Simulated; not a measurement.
Input and command of a calculation (plane waves; scalar-relativistic PAW potentials unless the input names others):

```yaml
crystal:
  lattice:
    - [2.8942550104, 0.0, 0.0]
    - [-1.4471275052, 2.5064983641, 0.0]
    - [0.0, 0.0, 6.1747060478]
  atoms:
    - { symbol: Cd, position: [0.3333333333, 0.6666666667, 0.25] }
    - { symbol: Cd, position: [0.6666666667, 0.3333333333, 0.75] }
basis:
  ecutwfc: "120 eV"
kpoints:
  mp_grid: { grid: [21, 21, 10] }
hamiltonian:
  xc: pbe
scf:
  occupations: { method: gaussian, width: 0.1 }
  max_iter: 60
output:
  forces: true
  eigenvalues: true
  stress: true
```

```bash
dft run input.yaml --threads 1 --pin off --max-ram 1331MiB --backend cpu --events-out ev --progress --plain --runs-dir out
```

Abridged log:
```
Pseudopotentials: kind: paw
Pseudopotential: Cd, paw, valence charge 20, recommended cutoff 420 eV (normal)
Functional definition: PBE
Crystal: 2 atoms, lattice volume = 44.794 Å³
Basis set: ecut = 120 eV, 137 PW (Γ), exchange–correlation on 24×24×48 points (8 copies of the dense FFT grid, shifted against one another)
Bands: 24, of which v1, the nominal top of the filled ones, is band 20 counted from 1 (19 counted from 0)
Symmetry: 24 space group operations
Space group: P63/mmc (ITA 194), of the structure as read, at distance tolerance 3.6e-5 Å
k-points: 288 of 4410
Initial density: superposition of atomic densities (neutral atoms: chi_scale 0, normalization atom), corrected by the library's trained network
Initial wavefunctions: pseudopotential atomic-orbital guess
Functional: x = pbe(κ = 0.804, μ = 0.21951497), c = pbe(β = 0.06672455)
SCF iter   1: F=—  HF=-16250.252301 eV  |F-HF|=—  |Δ(HF+E_count)|=         —  Δρ=9.77e-1  dr2=2.99e2  ethr=1.77e-3  ⟨swp⟩=3.8  Hψ=22372  notcnv=0
SCF iter   2: F=—  HF=-16163.721394 eV  |F-HF|=—  |Δ(HF+E_count)|=    8.65e1  Δρ=6.47e-1  dr2=1.34e2  ethr=1.77e-3  ⟨swp⟩=3.0  Hψ=19298  notcnv=0  defer=24
SCF iter   3: F=—  HF=-16088.586697 eV  |F-HF|=—  |Δ(HF+E_count)|=    7.51e1  Δρ=1.08e-1  dr2=7.39e0  ethr=1.77e-3  ⟨swp⟩=3.4  Hψ=21054  notcnv=0  defer=20
SCF iter   4: F=—  HF=-16085.187837 eV  |F-HF|=—  |Δ(HF+E_count)|=    3.40e0  Δρ=4.79e-2  dr2=1.59e0  ethr=1.77e-3  ⟨swp⟩=2.0  Hψ=13771  notcnv=0  defer=16
SCF iter   5: F=—  HF=-16084.620050 eV  |F-HF|=—  |Δ(HF+E_count)|=   5.68e-1  Δρ=1.57e-2  dr2=2.00e-1  ethr=1.77e-3  ⟨swp⟩=2.6  Hψ=13347  notcnv=0  defer=10
SCF iter   6: F=—  HF=-16084.576272 eV  |F-HF|=—  |Δ(HF+E_count)|=   4.38e-2  Δρ=3.62e-3  dr2=1.09e-2  ethr=5.00e-4  ⟨swp⟩=2.6  Hψ=11176  notcnv=0  defer=8
SCF iter   7: F=—  HF=-16084.573244 eV  |F-HF|=—  |Δ(HF+E_count)|=   3.03e-3  Δρ=7.26e-4  dr2=2.39e-4  ethr=2.72e-5  ⟨swp⟩=2.2  Hψ=10953  notcnv=0  defer=8
SCF iter   8: F=—  HF=-16084.573321 eV  |F-HF|=—  |Δ(HF+E_count)|=   7.71e-5  Δρ=1.18e-4  dr2=5.48e-6  ethr=5.97e-7  ⟨swp⟩=2.0  Hψ=10154  notcnv=0  defer=8
SCF iter   9: F=—  HF=-16084.573709 eV  |F-HF|=—  |Δ(HF+E_count)|=   3.88e-4  Δρ=3.34e-5  dr2=4.10e-7  ethr=1.37e-8  ⟨swp⟩=2.0  Hψ=12701  notcnv=0  defer=8
SCF iter  10: F=-16084.573709 eV  HF=-16084.573709 eV  |F-HF|=1.69e-8  |Δ(HF+E_count)|=   3.26e-7  Δρ=8.10e-6  dr2=2.53e-8  ethr=2.50e-10  ⟨swp⟩=4.6  Hψ=24503  notcnv=0
SCF 1 converged in 10 iterations: F = -16084.573709 eV  dr2 = 2.53e-8
SCF converged after 10 iterations
Free energy (F): -16084.573709 eV
Harris-Foulkes:  -16084.573709 eV  (|F-HF|=1.69e-8)
Internal energy: -16084.571839 eV  (E = F + TS)
E sigma→0 (E₀):  -16084.572774 eV
Entropy (-TS):   -0.001870 eV (-0.935 meV/atom)
Fermi energy:    15.579731 eV
--- Forces (eV/Å), atoms counted from 1 ---
  atom   1  Cd     0.00000000     0.00000000     0.00000000
  atom   2  Cd     0.00000000     0.00000000     0.00000000
--- Stress (GPa, compression-positive) ---
       71.147895       0.000000       0.000000
        0.000000      71.147895       0.000000
        0.000000       0.000000     -60.998842
  P = ⅓ Tr σ = 27.0990 GPa (270.990 kbar)
```

Question: What should be changed?

Answer: The fault is a cutoff far too low (basis.ecutwfc: 420 → "120 eV", the first being the value of the sound run). Setting it back cures it. The log, from which this was withheld above, says: «Warning: basis.ecutwfc = 120 eV is below the records' recommended 420 eV, and the density's cutoff is lower with it unless basis.ecutrho_ratio is high enough to keep the records' density cutoff: compare with a run at a higher cutoff» The run converged all the same, with an energy at zero smearing 212.1 eV/atom above the reference's, pressure 27.10 GPa, largest force 0.000 eV/Å, no gap on the mesh, so convergence alone doesn't show that an input is right. A reference run on usual settings, whose relaxation ended at this geometry, converged, and the end of its own relaxation has pressure 3.66 GPa, largest force 0.000 eV/Å, no gap on the mesh (its cell was held, or driven to that pressure on purpose).

Run times: of two timed runs behind this (inputs of 2 atoms), the shorter took 6.9 s of wall time and the longer 2.8 min, on one thread (processor not recorded). Of these: PBE cell relaxation, 2.8 min. The program was a development build.
